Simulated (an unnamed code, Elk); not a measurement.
# Nb by two all-electron programs

```
CELL_PARAMETERS angstrom
-1.66395 1.66395 1.66395
1.66395 -1.66395 1.66395
1.66395 1.66395 -1.66395
ATOMIC_POSITIONS crystal
Nb 0.00000 0.00000 0.00000
```

The cell is COD entry 4111969, as deposited and not checked against the literature; nothing was relaxed. It differs from other determinations.

Levels of theory: DFT, PBE, all-electron LAPW, scalar-relativistic (unnamed code); DFT, PBE, all-electron APW+lo, Dirac cores, scalar-relativistic bands (Elk 11.2.3 with local patches).

For LAPW: a Γ-centred 15×15×15 k mesh, Fermi–Dirac smearing of 0.03 eV, basis error target 1 meV/atom, no spin polarisation. Elk uses a Γ-centred 14×14×14 k mesh, Fermi–Dirac smearing of 0.0544 eV, R·Kmax = 8 on the mean sphere radius, lmax = 10.

Levels are in eV from the Fermi level of each run, named by the unnamed code's filling and matched by band index.

Question: Give the gap or its absence and band levels at some symmetry points as each program finds them.

Answer: Gap: none: with an odd electron count and no spin polarisation the bands can't all be full, a metal in this set-up (spin order or a larger cell could open a gap).
```json
{"quantity": "highest filled level at H (0.500, -0.500, 0.500)", "unnamed code": "-3.609", "Elk": "-3.608", "difference": "+0.001"}
{"quantity": "lowest empty level at H (0.500, -0.500, 0.500)", "unnamed code": "5.434", "Elk": "5.445", "difference": "+0.011"}
{"quantity": "highest filled level at N (0.000, 0.000, 0.500)", "unnamed code": "-1.609", "Elk": "-1.605", "difference": "+0.004"}
{"quantity": "lowest empty level at N (0.000, 0.000, 0.500)", "unnamed code": "2.168", "Elk": "2.174", "difference": "+0.006"}
{"quantity": "third empty level at N (0.000, 0.000, 0.500)", "unnamed code": "3.872", "Elk": "3.882", "difference": "+0.010"}
{"quantity": "highest filled level at Γ (0.000, 0.000, 0.000)", "unnamed code": "-5.881", "Elk": "-5.885", "difference": "-0.004"}
{"quantity": "lowest empty level at Γ (0.000, 0.000, 0.000)", "unnamed code": "0.355", "Elk": "0.357", "difference": "+0.002"}
```

Question: How closely do the listed levels (all under 8 eV) agree, and where least?

Answer: On average within 5 meV; the largest difference is 11 meV, for the lowest empty level at H (0.500, -0.500, 0.500). Mesh, smearing or basis can differ between the runs, so the differences give a measure of numerical error and don't rank the programs.

Wall time: unnamed code, 8.2 s, on one thread (processor not recorded). Time covers all that its run computed. The unnamed code was a development build.
